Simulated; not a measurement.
# LiB: rattling a relaxed structure

These are results of an electronic-structure code, DFT PBE, scalar-relativistic, plane waves, PAW, not measurements. Plane waves to 420 eV, a k mesh through Γ of 12×12×14 on the computed 4-atom cell and Gaussian smearing (0.10 eV); no spin polarisation.

The cell below (4 atoms, P6_3/mmc (No. 194)) is relaxed within its symmetry. It is a trial structure, and others of LiB can lie lower.

```xyz
4
Lattice="4.0123 0.0000 0.0000 -2.0062 3.4748 0.0000 0.0000 0.0000 3.1113" Properties=species:S:1:pos:R:3 pbc="T T T"
Li    0.0000    2.3165    0.7778
Li    2.0062    1.1583    2.3334
B     0.0000    0.0000    0.7778
B     0.0000    0.0000    2.3334
```

For the test a repeat of it with 8 atoms was strained at random by about 1.5 %, the atoms were moved at random (σ = 0.05 Å), and all was relaxed without symmetry on a coarse k mesh with 0.1 eV smearing.

The k mesh leaves about 4 meV/atom of noise in metals.

Question: Is the structure stable against such a distortion?

Answer: It doesn't return. The energy falls by 10 meV/atom on that mesh, the volume changes by -0.3 %, and the end has space group C2/c (No. 15) at a loose tolerance. Relaxed again on a k mesh of 14×14×14, the new structure lies 10 meV/atom below the first. Space group P6_3/mmc (No. 194), hexagonal, a = 3.998 Å, c = 3.118 Å. Li has 6 B at 2.44 Å and 6 Li at 2.79 Å (next Li at 3.12 Å); B is coordinated by 2 B at 1.56 Å.

Space group P6_3/mmc (No. 194). a = 3.998 Å, b = 3.998 Å, c = 3.118 Å, α = 90.00°, β = 90.00°, γ = 120.00°
```tsv
atom	site	symmetry	x	y	z
Li	2d	-6m2	0.3333	0.6667	0.7500
B	2a	-3m.	0.0000	0.0000	0.0000
```

Cost: 4 runs of about 15 core-minutes in all, on Arm Neoverse N1 (shared hosts).